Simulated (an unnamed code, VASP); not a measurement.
# Ga36N37 (start site: N_i (6-fold void)) in two plane-wave programs, part 2 of 2

Aim: how closely do two programs agree when they are given the same cell, functional and k mesh? Of the first pair: The structure shown is the start of the unnamed-code relaxation below; VASP solves that cell, so the two are compared at the walk's first step.

VASP 6.6.1 and the unnamed code.

So far: Starting point; the unnamed code: relaxation, r2SCAN.

## (3) VASP: single point, r2SCAN, start cell, pair 1

Level of this step: r2SCAN; plane waves and PAW (Ga_d, N) (VASP).

The same cell, functional and mesh now go to VASP, with its own data sets.

Lines of VASP's logs that name or quote its potential files are left out.

Input file INCAR:

```
SYSTEM = Ga36N37
PREC = Accurate
ENCUT = 580
EDIFF = 1E-06
NELM = 120
ISMEAR = 0
SIGMA = 0.01
LREAL = Auto
ALGO = Normal
METAGGA = R2SCAN
LASPH = .TRUE.
NELECT = 652
NBANDS = 384
LORBIT = 11
LWAVE = .FALSE.
LCHARG = .FALSE.
ISIF = 2
ISYM = 0
GGA_COMPAT = .FALSE.
EFERMI = MIDGAP
LMIXTAU = .TRUE.
NCORE = 2
```

Input file POSCAR:

```
Ga36N37
1.0
    9.5498178172      0.0000000000      0.0000000000
   -4.7749089086      8.2703848312      0.0000000000
    0.0000000000      0.0000000000     10.3676634614
Ga N
36 37
Direct
    0.2270468715      0.1160768235      0.2478861326
    0.1116883664      0.2252615855      0.4954829040
    0.2172780816      0.1101520689      0.7519534203
    0.1108549947      0.2261079790      0.0026367116
    0.2246784101      0.4418174093      0.2469215952
    0.1074587698      0.5497930378      0.5008843139
    0.2167967991      0.4421801494      0.7515676053
    0.1154636202      0.5559596190      0.9965601255
    0.2265323836      0.7829139916      0.2514549213
    0.1086291944      0.8830302518      0.5005949527
    0.2199136961      0.7786820240      0.7535931340
    0.1062413114      0.8841184720      0.9978140242
    0.5613047812      0.1123285094      0.2495258464
    0.4465939372      0.2194577444      0.4967368028
    0.5582799327      0.1117239426      0.7537860415
    0.4407429728      0.2219969249      0.9959814030
    0.5519228052      0.4443565898      0.2460535114
    0.4419027017      0.5589824530      0.5001126840
    0.5513300972      0.4425428894      0.7461661954
    0.4475098250      0.5614007201      0.0008040904
    0.5538554492      0.7803748111      0.2461499652
    0.4412938391      0.8836348186      0.5018488514
    0.5505465312      0.7739664031      0.7471307329
    0.4400633142      0.8887131796      0.0023473504
    0.8878375694      0.1073710617      0.2458606039
    0.7792024658      0.2207877913      0.5037779264
    0.8886906296      0.1161977368      0.7497349841
    0.7782580250      0.2262288924      0.9962707642
    0.8864537772      0.4384318353      0.2500081151
    0.7815152123      0.5609170667      0.5014630364
    0.8901633376      0.4500395176      0.7508924290
    0.7719752274      0.5529367851      0.9982962929
    0.8830946032      0.7751755367      0.2482719476
    0.7776234752      0.8842393854      0.5018488514
    0.8888388391      0.7780774573      0.7543647640
    0.7825971222      0.8943961074      0.0000324604
    0.2199931285      0.1116030292      0.4421439813
    0.1071746554      0.2172813039      0.1903996988
    0.2249858407      0.1079756285      0.9370481629
    0.1056201441      0.2175231306      0.6886797615
    0.2224904225      0.4497976909      0.4376106552
    0.1076693609      0.5529367851      0.1840337514
    0.2232265984      0.4475003371      0.9420637578
    0.1075571287      0.5543877454      0.6840499816
    0.2176444004      0.7737245764      0.4352957652
    0.1119930654      0.8855694323      0.1911713288
    0.2197300000      0.7720317894      0.9395559603
    0.1076728948      0.8890759197      0.6914769202
    0.5549097066      0.1137794697      0.4418546201
    0.4404450300      0.2222387516      0.1910748750
    0.5589837099      0.1089429354      0.9397488678
    0.4417846095      0.2180067841      0.6845322503
    0.5529450651      0.4424219761      0.4422404351
    0.4486443170      0.5580151461      0.1844195664
    0.5525522525      0.4475003371      0.9378197929
    0.4385333270      0.5524531317      0.6887762153
    0.5574631615      0.7779565439      0.4334631440
    0.4487782969      0.8875040460      0.1888564388
    0.5605852058      0.7800120710      0.9354084492
    0.4469938177      0.8866576525      0.6850145191
    0.8903660543      0.1161977368      0.4403113601
    0.7734119581      0.2234478852      0.1868309101
    0.8903735724      0.1147467765      0.9340580967
    0.7819921543      0.2280425928      0.6884868540
    0.8935205420      0.4454448100      0.4350064040
    0.7754458270      0.5500348645      0.1859628264
    0.8886001452      0.4485885573      0.9352155417
    0.7721241988      0.5528158717      0.6896442990
    0.8947601045      0.7804957244      0.4369354789
    0.7781785926      0.8933078872      0.1907855138
    0.8883303052      0.7751755367      0.9422566653
    0.7795936651      0.8862949125      0.6912840127
    0.7159006952      0.7702180890      0.3434717970
```

Input file KPOINTS:

```
Points of the shifted mesh
1
Reciprocal
 0.2500000000  0.2500000000  0.2500000000 1
```

The projector-augmented-wave data sets are Ga_d and N (PBE family, release 64).

Command:

```console
> mpirun -np 8 vasp_std
```

Numbers of over 12 decimals in the logs are rounded to 6 here.

Output:

```text
[banner, memory and clock lines left out]
running    8 mpi-ranks, on    1 nodes
[...]
|                                                                             |
|               ----> ADVICE to this user running VASP <----                  |
|                                                                             |
|     You enforced a specific xc type in the INCAR file but a different       |
|     [... a line on the potential file left out ...]
|     I HOPE YOU KNOW WHAT YOU ARE DOING!                                     |
|                                                                             |

 LDA part: xc-table for (None), standard interpolation
 POSCAR, INCAR and KPOINTS ok, starting setup
[...]
entering main loop
       N       E                     dE             d eps       ncg     rms          rms(c)
DAV:   1     0.131963205888E+05    0.13196E+05   -0.24503E+05   768   0.349E+03
DAV:   2     0.263421394846E+04   -0.10562E+05   -0.10060E+05   768   0.101E+03
DAV:   3    -0.444301303124E+03   -0.30785E+04   -0.28838E+04   904   0.353E+02
DAV:   4    -0.904500812632E+03   -0.46020E+03   -0.44650E+03   816   0.135E+02
DAV:   5    -0.970428492141E+03   -0.65928E+02   -0.65217E+02  1312   0.489E+01BRMIX: very serious problems
 the old and the new charge density differ
 old charge density:   653.00000 new  652.00001
    0.429E+01
DAV:   6    -0.850388220291E+03    0.12004E+03   -0.22229E+02  1224   0.597E+01    0.139E+01
DAV:   7    -0.797979650109E+03    0.52409E+02   -0.53963E+01   896   0.187E+01    0.101E+01
DAV:   8    -0.835840903800E+03   -0.37861E+02   -0.21030E+01   880   0.394E+01    0.481E+00
DAV:   9    -0.788983323352E+03    0.46858E+02   -0.98402E+00   856   0.145E+01    0.390E+00
[...]
DAV:  23    -0.794722366335E+03   -0.10771E-05   -0.22642E-05  1096   0.235E-02    0.250E-03
DAV:  24    -0.794722367548E+03   -0.12126E-05   -0.42721E-06   568   0.641E-03    0.373E-03
DAV:  25    -0.794722368019E+03   -0.47073E-06   -0.43587E-07   456   0.273E-03
   1 F= -.79472237E+03 E0= -.79472237E+03  d E =0.000000E+00
```

From OUTCAR (step 3):

```text
  FREE ENERGIE OF THE ION-ELECTRON SYSTEM (eV)
  ---------------------------------------------------
  free  energy   TOTEN  =      -794.7223680187 eV

  energy  without entropy=     -794.7223680187  energy(sigma->0) =     -794.72236802

[... 1 further part left out ...]
```

The run ends at a pressure of 2.12 GPa, with forces up to 5.2 eV/Å.

## (4) Differences

Known differences besides the potentials themselves: VASP keeps PBE cores, the unnamed code makes them for the functional; fixed occupations in the unnamed code, narrow Gaussian smearing in VASP; the cutoff is 500 eV in the unnamed code and 580 eV in VASP (PREC = Accurate, projectors in real space). Total energies have different zeros and are not compared.

Forces on 8 of the 73 atoms, those with the largest forces and the largest differences (eV/Å; atoms numbered as in POSCAR):

```tsv
atom	unnamed code x, y, z	VASP x, y, z
Ga10	0.996, 1.758, 0.521	1.013, 1.773, 0.540
Ga21	-2.353, -1.434, -1.999	-2.387, -1.451, -2.022
Ga25	-0.741, 2.077, 1.606	-0.749, 2.108, 1.626
Ga33	4.473, -1.089, -2.231	4.536, -1.101, -2.286
Ga34	0.383, 3.404, 2.115	0.397, 3.444, 2.193
N57	-1.717, -0.898, 1.400	-1.761, -0.886, 1.421
N69	1.324, -1.330, 1.278	1.334, -1.317, 1.281
N73	-0.981, 0.275, 1.069	-0.963, 0.218, 1.075
```

The forces differ by 18 meV/Å r.m.s., which is 2.0 % of the r.m.s. force of 0.879 eV/Å (both taken over all components). The cell carries a charge of +1 e against a uniform background, so its pressure also hangs on how the neutralising background is counted, and in a defect's cell a gap may be the spacing between its levels.

## (5) the unnamed code: relaxation, r2SCAN

This run makes the geometry at which the two programs are then compared.

The structure compared here is the end of the unnamed-code relaxation.

This is the run of step 2 again, met here at its other cell.

## (6) VASP: single point, r2SCAN, relaxed atoms in a fixed cell, pair 2

The same cell, functional and mesh now go to VASP, with its own data sets.

INCAR is that of step 3.

Input file POSCAR:

```
Ga36N37
1.0
    9.5498178300     -0.0000000087      0.0000000000
   -4.7749089075      8.2703848243      0.0000000000
    0.0000000000      0.0000000000     10.3676634600
Ga N
36 37
Direct
    0.2160800000      0.1062500000      0.2522400000
    0.1086300000      0.2200000000      0.5009500000
    0.2205700000      0.1093300000      0.7517300000
    0.1122000000      0.2243300000      0.9991100000
    0.2212900000      0.4442900000      0.2528800000
    0.1088800000      0.5540500000      0.5030300000
    0.2213400000      0.4434500000      0.7531700000
    0.1113800000      0.5553800000      0.0017700000
    0.2220300000      0.7767900000      0.2522600000
    0.1099900000      0.8875400000      0.5029400000
    0.2214500000      0.7760000000      0.7543400000
    0.1111300000      0.8871700000      0.0009700000
    0.5517700000      0.1097600000      0.2528300000
    0.4403100000      0.2195000000      0.5024900000
    0.5540100000      0.1103900000      0.7533600000
    0.4418300000      0.2200900000      0.0025700000
    0.5517700000      0.4382600000      0.2524700000
    0.4385200000      0.5482400000      0.5076600000
    0.5536100000      0.4411200000      0.7537600000
    0.4478900000      0.5582800000      0.0017000000
    0.5272500000      0.7618800000      0.2718500000
    0.4385100000      0.8888200000      0.5078900000
    0.5547200000      0.7764000000      0.7493800000
    0.4480400000      0.8887000000      0.0024700000
    0.8957000000      0.1416400000      0.2544400000
    0.7725400000      0.2205100000      0.5020200000
    0.8901600000      0.1147600000      0.7435800000
    0.7769500000      0.2236000000      0.9992100000
    0.8886500000      0.4421500000      0.2524700000
    0.7722700000      0.5488300000      0.5039600000
    0.8888300000      0.4430500000      0.7513900000
    0.7763500000      0.5519400000      0.9997900000
    0.8946400000      0.7477000000      0.2580300000
    0.7732300000      0.8849700000      0.4989200000
    0.8894900000      0.7736000000      0.7463500000
    0.7925800000      0.8980300000      0.9703000000
    0.2180100000      0.1080800000      0.4397200000
    0.1115000000      0.2239800000      0.1887300000
    0.2198100000      0.1093500000      0.9403400000
    0.1124200000      0.2225700000      0.6878700000
    0.2189000000      0.4420300000      0.4403700000
    0.1106400000      0.5545200000      0.1907500000
    0.2252600000      0.4471700000      0.9411100000
    0.1108900000      0.5546300000      0.6907300000
    0.2192900000      0.7759000000      0.4403700000
    0.1069400000      0.8835500000      0.1900000000
    0.2248400000      0.7779500000      0.9424000000
    0.1118200000      0.8874200000      0.6899400000
    0.5512100000      0.1084000000      0.4406200000
    0.4373800000      0.2165500000      0.1907100000
    0.5545700000      0.1105800000      0.9414800000
    0.4423300000      0.2200400000      0.6906600000
    0.5516300000      0.4416500000      0.4405600000
    0.4427200000      0.5524600000      0.1913300000
    0.5541500000      0.4424700000      0.9417200000
    0.4432700000      0.5526100000      0.6938000000
    0.5444600000      0.7718000000      0.4537700000
    0.4452900000      0.8868300000      0.1921600000
    0.5621200000      0.7808100000      0.9397900000
    0.4430100000      0.8884000000      0.6940800000
    0.8843000000      0.1088800000      0.4378400000
    0.7716600000      0.2272700000      0.1877100000
    0.8941000000      0.1222900000      0.9299400000
    0.7747700000      0.2216400000      0.6882900000
    0.8869500000      0.4424000000      0.4402200000
    0.7716600000      0.5392800000      0.1874300000
    0.8901800000      0.4449300000      0.9388200000
    0.7748800000      0.5511400000      0.6902300000
    0.8863600000      0.7722500000      0.4423200000
    0.8161800000      0.9478700000      0.1532300000
    0.8914300000      0.7726700000      0.9349700000
    0.7787400000      0.8882900000      0.6886900000
    0.7468400000      0.8246100000      0.2248200000
```

KPOINTS is that of step 3.

Command:

```console
> mpirun -np 8 vasp_std
```

Output:

```text
[banner, memory and clock lines left out]
running    8 mpi-ranks, on    1 nodes
[...]
[... a notice as in an earlier step ...]

 LDA part: xc-table for (None), standard interpolation
 POSCAR, INCAR and KPOINTS ok, starting setup
[...]
entering main loop
       N       E                     dE             d eps       ncg     rms          rms(c)
DAV:   1     0.132377724633E+05    0.13238E+05   -0.24494E+05   768   0.349E+03
DAV:   2     0.262650834464E+04   -0.10611E+05   -0.10105E+05   768   0.101E+03
DAV:   3    -0.444104101726E+03   -0.30706E+04   -0.28813E+04   896   0.352E+02
DAV:   4    -0.910329573643E+03   -0.46623E+03   -0.45354E+03   800   0.135E+02
DAV:   5    -0.977037812243E+03   -0.66708E+02   -0.65909E+02  1312   0.491E+01BRMIX: very serious problems
 the old and the new charge density differ
 old charge density:   653.00000 new  652.00001
    0.433E+01
DAV:   6    -0.856388180084E+03    0.12065E+03   -0.22621E+02  1232   0.567E+01    0.144E+01
DAV:   7    -0.803681446857E+03    0.52707E+02   -0.52896E+01   896   0.162E+01    0.101E+01
DAV:   8    -0.840695079136E+03   -0.37014E+02   -0.23093E+01   896   0.349E+01    0.488E+00
DAV:   9    -0.800147098415E+03    0.40548E+02   -0.10684E+01   840   0.135E+01    0.414E+00
[...]
DAV:  25    -0.800795278693E+03    0.44418E-05   -0.72996E-07   456   0.540E-03    0.112E-03
DAV:  26    -0.800795277431E+03    0.12621E-05   -0.46961E-07   456   0.429E-03    0.724E-04
DAV:  27    -0.800795276608E+03    0.82301E-06   -0.47554E-07   456   0.262E-03
   1 F= -.80079528E+03 E0= -.80079528E+03  d E =-.612142-135
```

Hardware: 8 MPI ranks of Intel Xeon Platinum 8488C (Sapphire Rapids), shared host.

OUTCAR, selected parts (step 6):

```text
  FREE ENERGIE OF THE ION-ELECTRON SYSTEM (eV)
  ---------------------------------------------------
  free  energy   TOTEN  =      -800.7952766082 eV

  energy  without entropy=     -800.7952766082  energy(sigma->0) =     -800.79527661

[... 1 part as in an earlier step ...]
```

The run ends at a pressure of 1.87 GPa, with forces up to 0.27 eV/Å.

## (7) Comparison

The two programs side by side:

```tsv
quantity	unnamed code	VASP	difference
gap on the k mesh (eV)	0.350	0.350	0.000
```

A gap on the mesh is an upper bound, since the band edges may lie between its points. The cell carries a charge of +1 e against a uniform background, so its pressure also hangs on how the neutralising background is counted, and in a defect's cell a gap may be the spacing between its levels.

## (8) Summary of results

| Item | Value |
| --- | --- |
| r.m.s. force difference (single point, r2SCAN, start cell, pair 1) | 2.0 % of the r.m.s. force |
| difference in gap on the k mesh (single point, r2SCAN, relaxed atoms in a fixed cell, pair 2) | 1.0e-4 eV |

The r.m.s. force difference is 2.0 % of the r.m.s. force (single point, r2SCAN, start cell, pair 1), within the 3 % picked in this series as the mark of a large difference. Such differences can come from data sets, numerical settings and the points named under the comparisons, not from the functional's error against experiment.

[Lines on the potential files, build, host, timing and source positions are cut from VASP's logs without a mark.]

[Logs are printed without paths, hosts, clocks, repeated set-up lines and the standing remarks that a program may print on its own settings, such as how far it seeks lower states.]

[Hosts, paths, dates, database ids (printed as entryN), source tags and the programs' standing remarks are cut or masked in the printed files.]

[VASP runs that did not converge can be left out without a line of their own.]
